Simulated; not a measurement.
# TiPd (Pm-3m): single point with PBE

Aim: the single point of TiPd with PBE.

Program: an electronic-structure code. These are calculated values, not measurements. Logs are shortened: lines on timing, memory, paths and dates and some standing lists are left out, and cuts for length are marked.

## Step 1: Starting point

Symmetry: Pm-3m, No. 221, cubic system. Conventional cell: a = 3.180 Å, b = 3.180 Å, c = 3.180 Å, α = 90.00°, β = 90.00°, γ = 90.00°. Pd (site symmetry m-3m) is surrounded by 8 Ti at 2.75 Å. Ti (site symmetry m-3m) has 8 Pd at 2.75 Å as nearest neighbours.

## Step 2: Single point, PBE

The input, input.yaml:

```yaml
crystal:
  lattice:
    - [3.18, 0.0, 0.0]
    - [0.0, 3.18, 0.0]
    - [0.0, 0.0, 3.18]
  atoms:
    - { symbol: Pd, position: [0.0, 0.0, 0.0] }
    - { symbol: Ti, position: [0.5, 0.5, 0.5] }
hamiltonian:
  xc: pbe
  pseudopotentials: { kind: paw }
kpoints:
  mp_grid: { grid: [8, 8, 8] }
scf:
  occupations: { method: gaussian, width: 0.012 }
output:
  forces: true
  stress: true
  eigenvalues: true
```

Potentials or basis: built-in PAW.

Launch:

```
$ dft run input.yaml --threads 2 --pin off --max-ram 5632MiB --backend cpu --events-out ev --progress --plain --runs-dir out
```

Output:

```text
Warning: RAYON_NUM_THREADS=2 ignored (pool sized by the plan → 2); use --threads N
Engine: dft, x86_64-unknown-linux-gnu
Pseudopotentials: kind: paw
Pseudopotential: Pd, paw, valence charge 18, recommended cutoff 420 eV (normal), Pd.paw
Pseudopotential: Ti, paw, valence charge 12, recommended cutoff 420 eV (normal), Ti.paw
Functional definition: PBE
  parameter kappa = 0.804
  parameter beta = 0.06672455060314922
  exchange = pbe_x(kappa = kappa, mu = beta*pi^2/3)
  correlation = pbe_c(beta = beta)
Crystal: 2 atoms, lattice volume = 32.157 Å³
Basis set: ecut = 420 eV, 619 PW (Γ), exchange–correlation on 48×48×48 points (8 copies of the dense FFT grid, shifted against one another)
Bands: 19, of which v1, the nominal top of the filled ones, is band 15 counted from 1 (14 counted from 0)
Symmetry: 48 space group operations
Space group: Pm-3m (ITA 221), of the structure as read, at distance tolerance 3.2e-5 Å
k-points: 35 of 512
Non-local potential: Pd, projectors of the file, l = 0: 2, l = 1: 2, l = 2: 2, l = 3: 1
Non-local potential: Ti, projectors of the file, l = 0: 3, l = 1: 2, l = 2: 3, l = 3: 1
PAW form: soft (Blöchl's): semilocal exchange-correlation on the pseudo side does not see the compensation charge
PAW one-centre angular grid: Pd, 590 points (default); XC on 64 Gauss nodes
PAW one-centre angular grid: Ti, 590 points (default); XC on 64 Gauss nodes
Initial density: superposition of atomic densities (neutral atoms: chi_scale 0, normalization atom), corrected by the library's trained network
Initial wavefunctions: pseudopotential atomic-orbital guess
Functional: x = pbe(κ = 0.804, μ = 0.2195149727645171), c = pbe(β = 0.06672455060314922)
SCF iter   1: F=—  HF=-9473.437114 eV  |F-HF|=—  |Δ(HF+E_count)|=         —  Δρ=3.07e-3  dr2=2.99e-3  ethr=1.77e-3  ⟨swp⟩=5.9  Hψ=2769  notcnv=0
preconditioner: auto → none  [insulator: Δε(μ)=0.012 eV  Ē_g=4.523 eV  σ=0.012 eV  W_gap=0.53  n_scr=6 (ndim 8)  ℏωp=24.5 eV  f_vac=0.000  D(μ)=7.48/eV (n_scr^D=146)  ε∞_Penn≈30.3]
SCF iter   2: F=—  HF=-9473.437606 eV  |F-HF|=—  |Δ(HF+E_count)|=   4.92e-4  Δρ=1.52e-3  dr2=5.85e-4  ethr=9.96e-6  ⟨swp⟩=2.0  Hψ=1194  notcnv=0  defer=10
SCF iter   3: F=—  HF=-9473.437653 eV  |F-HF|=—  |Δ(HF+E_count)|=   4.68e-5  Δρ=5.55e-4  dr2=7.34e-5  ethr=1.95e-6  ⟨swp⟩=2.3  Hψ=832  notcnv=0  defer=10
SCF iter   4: F=—  HF=-9473.437624 eV  |F-HF|=—  |Δ(HF+E_count)|=   2.86e-5  Δρ=1.26e-4  dr2=1.90e-6  ethr=2.45e-7  ⟨swp⟩=2.1  Hψ=906  notcnv=0  defer=10
iter 5 did not close the SCF: its close was put off for the readings that it lacked (scf_convergence_deferred on its scf_iter line)
SCF iter   5: F=-9473.437624 eV  HF=-9473.437624 eV  |F-HF|=2.29e-8  |Δ(HF+E_count)|=   5.14e-7  Δρ=1.18e-5  dr2=2.84e-8  ethr=6.35e-9  ⟨swp⟩=2.3  Hψ=859  notcnv=0  defer=10
SCF iter   6: F=-9473.437624 eV  HF=-9473.437624 eV  |F-HF|=5.89e-10  |Δ(HF+E_count)|=   5.44e-9  Δρ=1.64e-6  dr2=7.92e-10  ethr=9.48e-11  ⟨swp⟩=2.6  Hψ=2138  notcnv=0
SCF 1 converged in 6 iterations: F = -9473.437624 eV  dr2 = 7.92e-10
SCF converged after 6 iterations
Free energy (F): -9473.437624 eV
Harris-Foulkes:  -9473.437624 eV  (|F-HF|=5.89e-10)
Internal energy: -9473.437074 eV  (E = F + TS)
E sigma→0 (E₀):  -9473.437349 eV
Entropy (-TS):   -0.000550 eV (-0.275 meV/atom)
Fermi energy:    16.883023 eV
--- Per-component energies (eV) ---
  E_band       = -329.917454
  E_kinetic    = 785.166652
  E_local      = -2749.507722  (includes V_loc(G=0)·N_el)
  E_nonlocal   = 222.517273
  E_hartree    = 1122.631802
  E_xc         = -266.947091
  E_vxc        = -334.620724  (∫ρ·V_xc dr)
  E_paw        = -4796.542855  (= ΣΔE_a)
  E_vpaw       = -498.737684  (= ΣTr[D̂ρ^β])
  E_aug_tail   = 0.000351  (compensation charges beyond the density's cutoff)
  E_ewald      = -3790.755485
  E_smearing   = -0.000550  (= −TS)
  E_closure    = 0.000000  (closes the sum)
  Σ components = -9473.437624   (vs F -9473.437624, Δ=0.00e0)
--- Forces (eV/Å), atoms counted from 1 ---
  atom   1  Pd    -0.00000000     0.00000000     0.00000000
  atom   2  Ti     0.00000000    -0.00000000     0.00000000
  max |Σ_I F_I| component: 3.52e-29 eV/Å
--- Stress (GPa, compression-positive) ---
       -0.407842       0.000000       0.000000
        0.000000      -0.407842       0.000000
        0.000000       0.000000      -0.407842
  P = ⅓ Tr σ = -0.4078 GPa (-4.078 kbar)
--- Band table (eV; the first three rows and the last of 35) ---
  k-point 0: bands = ["-68.1493", "-40.6026", "-33.8450", "-33.8450", "-33.8450", "-16.7609", "-16.7609", "-16.7609", "9.6632", "11.8652", "11.8652", "13.9487", "13.9487", "13.9487", "17.3803", "17.3803", "19.0275", "19.0275", "19.0275"]
  k-point 1: bands = ["-68.1489", "-40.6010", "-33.8507", "-33.8444", "-33.8444", "-16.7846", "-16.7598", "-16.7598", "9.9427", "11.9680", "12.0244", "13.9018", "13.9018", "14.0000", "17.2174", "17.4355", "18.6821", "18.6821", "18.9453"]
  k-point 2: bands = ["-68.1481", "-40.5970", "-33.8643", "-33.8430", "-33.8430", "-16.8413", "-16.7571", "-16.7571", "10.7140", "12.2447", "12.4456", "13.7925", "13.7925", "14.1307", "16.7958", "17.4713", "18.0171", "18.0171", "18.7406"]
  k-point 34: bands = ["-68.1424", "-40.5625", "-33.8797", "-33.8797", "-33.8797", "-16.8867", "-16.8867", "-16.8867", "12.6069", "12.6069", "12.6069", "15.0666", "15.0666", "15.2704", "15.2704", "15.2704", "19.2319", "19.2319", "23.7114"]
```

Wall time 0.33 s (2 threads of AMD EPYC 9R45 (Zen 5), shared host); peak memory 0.35 GiB.

What came out:

- Free energy: -9473.4376 eV
- Pressure: -0.4 GPa
- Band gap on the k mesh: none (metal or under the smearing width)
